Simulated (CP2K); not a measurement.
# YN (Fm-3m) in CP2K: a series of runs

The runs below take YN through band structure, with PBE.

All numbers are computed with CP2K 2026.2; they aren't measurements. Logs are shortened: lines on timing, memory, paths and dates and some standing lists are left out, and cuts for length are marked.

### 1 Starting point

The structure is cubic, space group Fm-3m (No. 225). The conventional cell has a = 4.877 Å, b = 4.877 Å, c = 4.877 Å, α = 90.00°, β = 90.00°, γ = 90.00°. Y (site symmetry m-3m) is surrounded by 6 N at 2.44 Å. Around N (site symmetry m-3m) lie 6 Y at 2.44 Å.

### 2 Band structure, PBE

Input file yn_bands.inp:

```
&GLOBAL
  PROJECT yn_bands
  RUN_TYPE ENERGY_FORCE
  PRINT_LEVEL LOW
&END GLOBAL
&FORCE_EVAL
  METHOD QS
  STRESS_TENSOR ANALYTICAL
  &DFT
    BASIS_SET_FILE_NAME BASIS_MOLOPT_UCL
    BASIS_SET_FILE_NAME BASIS_MOLOPT
    POTENTIAL_FILE_NAME GTH_POTENTIALS
    &MGRID
      CUTOFF 500
      REL_CUTOFF 60
      NGRIDS 4
    &END MGRID
    &QS
      METHOD GPW
      EPS_DEFAULT 1.0E-9
    &END QS
    &KPOINTS
      SCHEME MONKHORST-PACK 9 9 9
      GAMMA_CENTERED T
      SYMMETRY T
      SYMMETRY_BACKEND SPGLIB
    &END KPOINTS
    &SCF
      SCF_GUESS ATOMIC
      EPS_SCF 1.0E-6
      MAX_SCF 100
      ADDED_MOS 13
      CHOLESKY OFF
      EPS_EIGVAL 1.0E-7
      &DIAGONALIZATION ON
        ALGORITHM STANDARD
      &END DIAGONALIZATION
      &MIXING ON
        METHOD BROYDEN_MIXING
        ALPHA 0.4
        BETA 1.5
        NBUFFER 8
      &END MIXING
      &SMEAR ON
        METHOD FERMI_DIRAC
        ELECTRONIC_TEMPERATURE 580.23
      &END SMEAR
    &END SCF
    &XC
      &XC_FUNCTIONAL PBE
      &END XC_FUNCTIONAL
    &END XC
    &PRINT
      &KPOINTS ON
      &END KPOINTS
      &MULLIKEN ON
      &END MULLIKEN
      &MO ON
        ENERGIES T
        OCCUPATION_NUMBERS T
        &EACH
          QS_SCF 0
        &END EACH
        ADD_LAST NUMERIC
      &END MO
      &LOWDIN ON
      &END LOWDIN
      &HIRSHFELD ON
        SHAPE_FUNCTION DENSITY
      &END HIRSHFELD
      &BAND_STRUCTURE
        FILE_NAME bands.bs
        ADDED_MOS 4
        &KPOINT_SET
          UNITS B_VECTOR
          NPOINTS 8
          SPECIAL_POINT GAMMA 0.00000000 0.00000000 0.00000000
          SPECIAL_POINT X 0.50000000 0.00000000 0.50000000
          SPECIAL_POINT W 0.50000000 0.25000000 0.75000000
          SPECIAL_POINT K 0.37500000 0.37500000 0.75000000
          SPECIAL_POINT GAMMA 0.00000000 0.00000000 0.00000000
          SPECIAL_POINT L 0.50000000 0.50000000 0.50000000
          SPECIAL_POINT U 0.62500000 0.25000000 0.62500000
          SPECIAL_POINT W 0.50000000 0.25000000 0.75000000
          SPECIAL_POINT L 0.50000000 0.50000000 0.50000000
          SPECIAL_POINT K 0.37500000 0.37500000 0.75000000
        &END KPOINT_SET
        &KPOINT_SET
          UNITS B_VECTOR
          NPOINTS 8
          SPECIAL_POINT U 0.62500000 0.25000000 0.62500000
          SPECIAL_POINT X 0.50000000 0.00000000 0.50000000
        &END KPOINT_SET
      &END BAND_STRUCTURE
    &END PRINT
  &END DFT
  &SUBSYS
    &CELL
      A 3.4485597718 0.0000000000 0.0000000000
      B 1.7242798859 2.9865403689 0.0000000000
      C 1.7242798859 0.9955134563 2.8157372628
      PERIODIC XYZ
    &END CELL
    &COORD
      Y   0.0000000000 0.0000000000 0.0000000000
      N   3.4485597718 1.9910269126 1.4078686314
    &END COORD
    &KIND Y
      BASIS_SET TZVP-MOLOPT-SR-GTH-q11
      POTENTIAL GTH-PBE-q11
    &END KIND
    &KIND N
      BASIS_SET TZVP-MOLOPT-GTH-q5
      POTENTIAL GTH-PBE-q5
    &END KIND
    &PRINT
      &ATOMIC_COORDINATES ON
      &END ATOMIC_COORDINATES
      &CELL ON
      &END CELL
      &SYMMETRY ON
      &END SYMMETRY
    &END PRINT
  &END SUBSYS
  &PRINT
    &FORCES ON
    &END FORCES
    &STRESS_TENSOR ON
    &END STRESS_TENSOR
  &END PRINT
&END FORCE_EVAL
```

Potentials or basis: GTH_POTENTIALS Y GTH-PBE-q11, N GTH-PBE-q5; TZVP-MOLOPT-SR-GTH, TZVP-MOLOPT-GTH basis.

Started as:

```console
$ OMP_NUM_THREADS=1 cp2k.psmp -i yn_bands.inp -o yn_bands.out
```

yn_bands.out:

```text

 CP2K| version string:                                       CP2K version 2026.2
 CP2K| Input file name                                              yn_bands.inp

 GLOBAL| Force Environment number                                              1
 GLOBAL| Basis set file name                                    BASIS_MOLOPT_UCL
 GLOBAL| Potential file name                                      GTH_POTENTIALS
 GLOBAL| MM Potential file name                                     MM_POTENTIAL
 GLOBAL| Coordinate file name                                      __STD_INPUT__
 GLOBAL| Method name                                                        CP2K
 GLOBAL| Project name                                                   yn_bands
 GLOBAL| Run type                                                   ENERGY_FORCE
 GLOBAL| FFT library                                                       FFTW3
[... 8 lines left out ...]
 GLOBAL| CPU model name                                                  UNKNOWN

 CELL| Volume [angstrom^3]:                                            29.000019
 CELL| Vector a [angstrom]:       3.449     0.000     0.000   |a| =     3.448560
 CELL| Vector b [angstrom]:       1.724     2.987     0.000   |b| =     3.448560
 CELL| Vector c [angstrom]:       1.724     0.996     2.816   |c| =     3.448560
 CELL| Angle (b,c), alpha [degree]:                                    60.000000
 CELL| Angle (a,c), beta  [degree]:                                    60.000000
 CELL| Angle (a,b), gamma [degree]:                                    60.000000
 CELL| Numerically orthorhombic:                                              NO
 CELL| Periodicity                                                           XYZ

 CELL_REF| Volume [angstrom^3]:                                        29.000019
 CELL_REF| Vector a [angstrom     3.449     0.000     0.000   |a| =     3.448560
 CELL_REF| Vector b [angstrom     1.724     2.987     0.000   |b| =     3.448560
 CELL_REF| Vector c [angstrom     1.724     0.996     2.816   |c| =     3.448560
 CELL_REF| Angle (b,c), alpha [degree]:                                60.000000
 CELL_REF| Angle (a,c), beta  [degree]:                                60.000000
 CELL_REF| Angle (a,b), gamma [degree]:                                60.000000
 CELL_REF| Numerically orthorhombic:                                          NO
 CELL_REF| Periodicity                                                       XYZ
[... 9 lines left out ...]
 TOTAL NUMBERS AND MAXIMUM NUMBERS

  Total number of            - Atomic kinds:                                   2
                             - Atoms:                                          2
                             - Shell sets:                                     2
                             - Shells:                                        18
                             - Primitive Cartesian functions:                 14
                             - Cartesian basis functions:                     59
                             - Spherical basis functions:                     52

  Maximum angular momentum of- Orbital basis functions:                        3
                             - Local part of the GTH pseudopotential:          2
                             - Non-local part of the GTH pseudopotential:      4

 MODULE QUICKSTEP: ATOMIC COORDINATES IN ANGSTROM

   Atom Kind Element         X             Y             Z       Z(eff)     Mass
      1    1 Y    39      0.000000      0.000000      0.000000  11.0000  88.9059
      2    2 N     7      3.448560      1.991027      1.407869   5.0000  14.0067

 Crystal Symmetry Information
       International Symbol:                                               Fm-3m
       Point Group Symbol:                                                  m-3m
       Schoenflies Symbol:                                                  Oh^5
       Number of Symmetry Operations:                                         48

 SCF PARAMETERS         Density guess:                                    ATOMIC
[... 9 lines left out ...]
                        --------------------------------------------------------
                        level_shift [a.u.]:                             0.000000
                        added MOs                                        13    0
                        --------------------------------------------------------
                        Mixing method:                            BROYDEN_MIXING
[... 11 lines left out ...]
 *******************************************************************************
 BRILLOUIN| K-point scheme                                        Monkhorst-Pack
 BRILLOUIN| K-Point grid                                             9    9    9
 BRILLOUIN| Gamma-centered k-point mesh                                     ON
 BRILLOUIN| K-point symmetry accuracy                               0.100000E-05
 BRILLOUIN| K-Point point group symmetrization                                ON
 BRILLOUIN| Symmetry backend                                             SPGLIB
[... 53 lines left out ...]
  ------------------------------------------------------------------------------
     1 NoMix/Diag. 0.40E+00    7.8     2.80144206       -48.7798366135 -4.88E+01
     2 Broy./Diag. 0.40E+00    7.3     0.25804164       -47.3457861296  1.43E+00
     3 Broy./Diag. 0.40E+00    7.3     0.14688940       -48.2946075358 -9.49E-01
     4 Broy./Diag. 0.40E+00    7.3     0.02983762       -48.4746597869 -1.80E-01
     5 Broy./Diag. 0.40E+00    7.3     0.02676276       -48.3235407621  1.51E-01
     6 Broy./Diag. 0.40E+00    7.3     0.00670016       -48.4006113290 -7.71E-02
     7 Broy./Diag. 0.40E+00    7.3     0.00148244       -48.3915406007  9.07E-03
     8 Broy./Diag. 0.40E+00    7.3     0.00063116       -48.3982132319 -6.67E-03
     9 Broy./Diag. 0.40E+00    7.3     0.00009622       -48.3975351928  6.78E-04
    10 Broy./Diag. 0.40E+00    7.3     0.00006519       -48.3978417612 -3.07E-04
    11 Broy./Diag. 0.40E+00    7.3     0.00001166       -48.3978468844 -5.12E-06
    12 Broy./Diag. 0.40E+00    7.3     0.00000654       -48.3978654862 -1.86E-05
    13 Broy./Diag. 0.40E+00    7.3     0.00000027       -48.3978754520 -9.97E-06

  *** SCF run converged in    13 steps ***

  Electronic density on regular grids:        -15.9999999955        0.0000000045
  Core density on regular grids:               15.9999999893       -0.0000000107
  Total charge density on r-space grids:       -0.0000000062
  Total charge density g-space grids:          -0.0000000062

  Overlap energy of the core charge distribution:               0.00000000000001
  Self energy of the core charge distribution:                -96.71055527056490
  Core Hamiltonian energy:                                     23.18958679718821
  Hartree energy:                                              32.82122030674162
  Exchange-correlation energy:                                 -7.69811317257799
  Electronic entropic energy:                                  -0.00001411277993
  Fermi energy:                                                 0.36459373630704

  Total energy:                                               -48.39787545201831
  Total energy (extrapolated to T->0):                        -48.39786839562834

 MO| EIGENVALUES AND OCCUPATION NUMBERS FOR K POINT 1
 MO|
 MO|  Index      Eigenvalue [a.u.]        Eigenvalue [eV]             Occupation
 MO|      1              -1.159005             -31.538124               2.000000
 MO|      2              -0.436253             -11.871034               2.000000
 MO|      3              -0.397951             -10.828807               2.000000
 MO|      4              -0.397951             -10.828806               2.000000
 MO|      5              -0.049955              -1.359347               2.000000
 MO|      6               0.214244               5.829887               2.000000
[... 369 lines left out ...]
 MO|     20               1.418101              38.588495               0.000000
 MO|     21               1.418842              38.608644               0.000000
 MO| Sum:                                                              16.000000
 MO| E(Fermi):            0.364594 a.u.          9.921100 eV

 [... the levels of further k-points ...]

 !-----------------------------------------------------------------------------!
                     Mulliken Population Analysis

 #  Atom  Element  Kind  Atomic population                           Net charge
       1     Y        1          9.601119                              1.398881
       2     N        2          6.398881                             -1.398881
 # Total charge                             16.000000                  0.000000

 !-----------------------------------------------------------------------------!

 !-----------------------------------------------------------------------------!
                           Hirshfeld Charges

  #Atom  Element  Kind  Ref Charge     Population                    Net charge
      1       Y      1      11.000         10.607                         0.393
      2       N      2       5.000          5.393                        -0.393

  Total Charge                                                           -0.000
 !-----------------------------------------------------------------------------!

 LOWDIN POPULATION ANALYSIS

 #  Atom  Element  Kind  Atomic population                           Net charge
       1     Y        1         10.648772                              0.351228
       2     N        2          5.351228                             -0.351228
 # Total charge                             16.000000                  0.000000

 KPOINTS| Band Structure Calculation
 KPOINTS| Number of k-point sets                                               2
 KPOINTS| Number of added MOs/bands                                            4
 KPOINTS| Number of k-points in set    1                                      73
 KPOINTS| In units of b-vector [2pi/Bohr]
 KPOINTS| Special point     1       GAMMA     0.000000     0.000000     0.000000
 KPOINTS| Special point     2           X     0.500000     0.000000     0.500000
 KPOINTS| Special point     3           W     0.500000     0.250000     0.750000
 KPOINTS| Special point     4           K     0.375000     0.375000     0.750000
 KPOINTS| Special point     5       GAMMA     0.000000     0.000000     0.000000
 KPOINTS| Special point     6           L     0.500000     0.500000     0.500000
 KPOINTS| Special point     7           U     0.625000     0.250000     0.625000
 KPOINTS| Special point     8           W     0.500000     0.250000     0.750000
 KPOINTS| Special point     9           L     0.500000     0.500000     0.500000
 KPOINTS| Special point    10           K     0.375000     0.375000     0.750000
 KPOINTS| Number of k-points in set    2                                       9
 KPOINTS| In units of b-vector [2pi/Bohr]
 KPOINTS| Special point     1           U     0.625000     0.250000     0.625000
 KPOINTS| Special point     2           X     0.500000     0.000000     0.500000

 ENERGY| Total FORCE_EVAL ( QS ) energy [hartree]            -48.397875931664473

 FORCES| Atomic forces [hartree/bohr]
 FORCES|   Atom     x               y               z               |f|
 FORCES|      1  2.35427051E-15  2.34460534E-15  1.36200948E-14   1.40195130E-14
 FORCES|      2 -5.29214014E-15 -1.52858064E-14  6.53628337E-16   1.61891894E-14
 FORCES| Sum    -2.93786963E-15 -1.29412011E-14  1.42737231E-14
 FORCES| Total atomic force                                       1.94896109E-14

 STRESS| Analytical stress tensor [bar]
 STRESS|                        x                   y                   z
 STRESS|      x        3.66955994976E+04   2.79400680941E+00   1.92875452554E+00
 STRESS|      y        2.79400680941E+00   3.66924389486E+04   1.09076701221E+00
 STRESS|      z        1.92875452554E+00   1.09076701221E+00   3.66916293378E+04
 STRESS| 1/3 Trace                                             3.66932225947E+04
 STRESS| Determinant                                           4.94034821704E+13

 STRESS| Eigenvectors and eigenvalues of the analytical stress tensor [bar]
 STRESS|                        1                   2                   3
 STRESS| Eigenvalues   3.66907967002E+04   3.66908713119E+04   3.66979997719E+04
 STRESS|      x          -0.574896818883     -0.052453980917      0.816542851003
 STRESS|      y           0.720375120063     -0.505683380540      0.474704123682
 STRESS|      z           0.388012028206      0.861123044943      0.328502309635
```

Run time: 1.9 min. Hardware: 1 thread of Arm Neoverse V2, shared host; peak memory 0.38 GiB.

What came out:

```
Free energy             : -1316.9732 eV
Pressure                : 3.7 GPa
Band gap on the k mesh  : 0.23 eV, indirect (least direct gap 0.62 eV)
Band gap along the path : 0.17 eV, indirect (least direct gap 0.54 eV)
Mulliken charges        : Y +1.40; N -1.40 e
Hirshfeld charges       : Y +0.39; N -0.39 e
```

Levels at the corners of the path, in eV from the valence-band top:
```
point  band 6  band 7  band 8  band 9  band 10  band 11
    Γ    0.00    0.00    0.00    3.15     3.15     3.15
    X   -1.47   -0.38   -0.38    0.17     6.90     7.31
    W   -2.16   -1.53   -1.53    4.03     4.03     7.37
    K   -2.19   -1.57   -1.32    2.46     6.31     7.10
    Γ    0.00    0.00    0.00    3.15     3.15     3.15
    L   -4.09   -2.27   -2.27    5.75     6.42     6.42
    U   -2.19   -1.57   -1.32    2.46     6.31     7.10
    W   -2.16   -1.53   -1.53    4.03     4.03     7.37
    L   -4.09   -2.27   -2.27    5.75     6.42     6.42
    K   -2.19   -1.57   -1.32    2.46     6.31     7.10
    U   -2.19   -1.57   -1.32    2.46     6.31     7.10
    X   -1.47   -0.38   -0.38    0.17     6.90     7.31
```

Caveat: Mulliken charges move with the basis; the basis of atomic orbitals isn't converged, which shifts pressures, moduli and gaps.

(Continued in part 2 of 2.)
